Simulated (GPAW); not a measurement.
The system is BaTiO3.

```
Ba Ti O
1.0
     3.99980    0.00000    0.00000
     0.00000    3.99980    0.00000
     0.00000    0.00000    4.01800
Ba Ti O
1 1 3
Direct
  0.00000 0.00000 0.00000
  0.50000 0.50000 0.49000
  0.00000 0.50000 0.51700
  0.50000 0.00000 0.51700
  0.50000 0.50000 0.01900
```

- Program: GPAW 26.7.0
- Task: relaxation of cell and atoms
- Functional: PBEsol
- Dispersion: D3
- Potentials or basis: PAW data sets generated in the run's folder for this functional
- Cutoff: 800 eV
- Basis: pw
- k mesh: 5 × 5 × 5
- Occupations: fermi-dirac, width 0.05 eV
- Spin: no spin polarisation

At the start: pressure -4.1 GPa; volume 12.86 Å³/atom.

Where does the relaxation end?

Over 11 steps the energy falls by 4.2 meV/atom and the volume is 12.57 Å³/atom (-2.2 %); space group P4mm (No. 99, to 0.05 Å).

The path:
```csv
step,energy change (eV),largest force (eV/Å),pressure (GPa),volume (Å³)
1,0.0000,0.2927,-4.11,64.28
2,-0.0058,0.2266,-3.55,64.10
3,-0.0183,0.1821,-0.27,63.10
4,-0.0191,0.1191,-0.48,63.14
5,-0.0204,0.0126,-0.44,63.05
6,-0.0207,0.0275,-0.11,62.91
7,-0.0206,0.0227,0.08,62.84
8,-0.0207,0.0134,0.16,62.82
9,-0.0207,0.0051,0.21,62.81
10,-0.0208,0.0116,0.20,62.83
11,-0.0209,0.0170,0.11,62.87
```

Final structure:
```xyz
5
Lattice="3.9593 0.0000 0.0000 0.0000 3.9593 0.0000 0.0000 0.0000 4.0107" Properties=species:S:1:pos:R:3 pbc="T T T"
Ba    0.0000    0.0000    0.0067
Ti    1.9797    1.9797    1.9571
O     0.0000    1.9797    2.0664
O     1.9797    0.0000    2.0664
O     1.9797    1.9797    0.0923
```

Caveat: the real-space grid changes only in steps as the cell moves.

Run time: the PBEsol+D3 cell relaxation behind this (5 atoms in its input) took 7.8 min of wall time on one thread of Arm Neoverse V1. The host was shared with other jobs, which can slow a run.
